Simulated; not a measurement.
Space group P3m1 (No. 156). a = 3.447 Å, b = 3.447 Å, c = 11.235 Å, α = 90.00°, β = 90.00°, γ = 120.00°
```
atom site symmetry x y z
  In    1a       3m.  0.0000  0.0000  0.7493
  In    1b       3m.  0.3333  0.6667  0.0087
  In    1b       3m.  0.3333  0.6667  0.4898
  Ga    1a       3m.  0.0000  0.0000  0.2469
   N    1a       3m.  0.0000  0.0000  0.0751
   N    1a       3m.  0.0000  0.0000  0.5578
   N    1b       3m.  0.3333  0.6667  0.2961
   N    1b       3m.  0.3333  0.6667  0.8171
```

Equation of state of this In₃GaN₄ structure (not necessarily the ground state), with shape and atoms relaxed at each volume where symmetry leaves them free. Theory: DFT PBEsol, scalar-relativistic, plane waves, PAW.

Cutoff 420 eV; k points 12×12×4 on the computed 8-atom cell (Γ-centred); Gaussian smearing, width 0.10 eV; no spin polarisation.

```tsv
V (Å³/atom)	E − E(largest V) (meV/atom)	P (GPa)	gap on mesh (eV)
13.582	5.17	10.21	0.12
14.015	-14.77	4.68	0.00
14.449	-20.91	0.00	0.00
14.882	-15.39	-3.97	0.00
15.316	0.00	-7.32	0.00
```

Question: Fit a third-order Birch–Murnaghan equation to E(V).

Answer: V0 = 14.45 Å³/atom, B0 = 143 GPa, B0' = 4.6.

Wall time of the runs with 8 atoms in the input, where recorded: PBEsol fixed-volume relaxation (4 runs), 48 to 69 s each; PBEsol cell relaxation, 2 min. They ran on 2 threads of Intel Xeon Platinum 8488C (Sapphire Rapids). The times give a sense of scale, and aren't a controlled comparison. The hosts were shared with other jobs. The program was a development build.
